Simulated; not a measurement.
LuH2 under changes of volume

One of the cells (10.624 Å³/atom); the others are scaled copies at fixed shape and fractional positions:

```
Lu H
1.0
     0.00000    2.51650    2.51650
     2.51650    0.00000    2.51650
     2.51650    2.51650    0.00000
Lu H
1 2
Direct
  0.00000 0.00000 0.00000
  0.75000 0.75000 0.75000
  0.25000 0.25000 0.25000
```

```yaml
Program: an electronic-structure code
Functional: r2SCAN
Potentials_or_basis: all-electron LAPW, scalar-relativistic
Cutoff: 235 eV (chosen from the basis error)
Basis_error_allowed: 0.002 eV/atom
k_mesh: 9 × 9 × 9
Occupations: fermi-dirac, width 0.05 eV
Spin: no spin polarisation
```

```tsv
volume (Å³/atom)	energy over the lowest point (meV/atom)	pressure (GPa)
9.987	4.52	3.9
10.199	0.84	1.7
10.412	0.00	-0.4
10.624	1.76	-2.2
10.837	5.87	-3.9
11.049	12.12	-5.4
11.262	?	?
```

Task: What does the run at 11.262 Å³/atom give?

Result: Energy over the lowest point 20.28 meV/atom; pressure -6.8 GPa.

Worked out: A Birch-Murnaghan fit of order 3 (a polynomial in V^(-2/3)) to the other rows has its minimum at 10.37 Å³/atom with B0 = V·E''(V) = 97 GPa and B' = 3.6. It gives 20.35 meV/atom at 11.262 Å³/atom, against the run's 20.28, and -dE/dV = -6.9 GPa, against -6.8.

Energies are extrapolated to zero smearing.

Cost: 7 timed runs behind this (r2SCAN single point; inputs of 3 atoms) needed 4.2 to 4.4 s of wall time each (median 4.3 s), on 2 threads of Arm Neoverse V2. Launch command: `dft run input.yaml --threads 2 --pin off --max-ram 8192MiB --backend cpu --events-out ev --progress --plain --runs-dir out`. The hosts were shared, and the program was a development build.
